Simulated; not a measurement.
The system is PbS.

```
Pb S
1.0
     2.11266    1.21975    3.45192
    -2.11266    1.21975    3.45192
     0.00000   -2.43949    3.45192
Pb S
1 1
Direct
  0.98057 0.98057 0.98057
  0.47504 0.47504 0.47504
```

The cell is a database's computed one.

Base run:

```yaml
Program: an electronic-structure code
Functional: PBEsol
Potentials_or_basis: all-electron LAPW, scalar-relativistic
Cutoff: 179 eV (chosen from the basis error)
Basis_error_allowed: 0.001 eV/atom
k_mesh: 8 × 8 × 8
Occupations: fermi-dirac, width 0.05 eV
Spin: no spin polarisation
```

Its results: band gap on the k mesh 0.35 eV, direct; pressure -2.0 GPa; largest force 0.007 eV/Å.

Question: After a change of settings the same cell gave: band gap on the k mesh 0.45 eV, direct; pressure 0.9 GPa; largest force 0.019 eV/Å. Which change was it?
A. functional from PBEsol to r2SCAN
B. functional from PBEsol to PBE
C. functional from PBEsol to LDA

Answer: B.

PBE binds less tightly than PBEsol, so the same cell stands under more pressure.

Caveats: spin-orbit coupling is left out, which as a rule narrows the gap of such compounds by several tenths of an eV.

Wall times with 2 atoms in the input: LDA band structure, 16 s; PBEsol band structure, 16 s; PBE band structure, 17 s; r2SCAN band structure, 21 s. They ran on one thread of Intel Xeon Platinum 8488C (Sapphire Rapids). This isn't a like-for-like benchmark. The hosts were shared, and the program was a development build.
